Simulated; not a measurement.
**ScAl: course of a relaxation**

Level of theory: DFT PBE, scalar-relativistic, plane waves, PAW. (420 eV cutoff, 12×12×12 k-mesh, Gaussian smearing of 0.10 eV, no spin polarisation)

What was changed: uniaxial strain along c, with a, b and atoms relaxed: -4.0 %.

Input:

```yaml
crystal:
  lattice:
    - [3.4128904078, 0.0, 0.0]
    - [0.0, 3.4128904078, 0.0]
    - [0.0, 0.0, 3.2439354372]
  atoms:
    - { symbol: Sc, position: [0.5, 0.5, 0.5] }
    - { symbol: Al, position: [0.0, 0.0, 0.0] }
basis:
  ecutwfc: 420
kpoints:
  mp_grid: { grid: [12, 12, 12] }
hamiltonian:
  xc: pbe
scf:
  occupations: { method: gaussian, width: 0.1 }
output:
  forces: true
  stress: true
  eigenvalues: true
relax:
  adjacent_minimum: "off"
  f_tol: 0.008
  max_steps: 40
  cell: { stress_tol: 0.05, fix: [c, angles] }
```

F is the free energy. Steps run on the plane waves of an earlier cell, but the last one, and at times one on the way, on a freshly chosen basis, so a repeated geometry can differ a little in energy. The held parts of the cell keep their stress, so P needn't end at zero.

Steps:

```tsv
step	F − F(1) (eV)	largest force component (eV/Å)	V (Å³/atom)	P (GPa)
1	0.0000	0.000	18.892	1.72
2	-0.0014	0.000	19.284	0.13
3	-0.0018	0.000	19.168	0.58
4	-0.0020	0.000	19.168	0.59
```

Relaxed structure:

```yaml
crystal:
  lattice:
    - [3.43768, 0.00000, 0.00000]
    - [0.00000, 3.43768, 0.00000]
    - [0.00000, 0.00000, 3.24394]
  atoms:
    - { symbol: Sc, position: [0.50000, 0.50000, 0.50000] }
    - { symbol: Al, position: [0.00000, 0.00000, 0.00000] }
```

The structure is tetragonal, space group P4/mmm (No. 123). Conventional cell: a = 3.438 Å, b = 3.438 Å, c = 3.244 Å, α = 90.00°, β = 90.00°, γ = 90.00°. Sc (site symmetry 4/mmm) has 8 Al at 2.92 Å and 2 Sc at 3.24 Å as nearest neighbours. Al (site symmetry 4/mmm) is surrounded by 8 Sc at 2.92 Å and 2 Al at 3.24 Å.

The run converged. The run took about 20 core-seconds.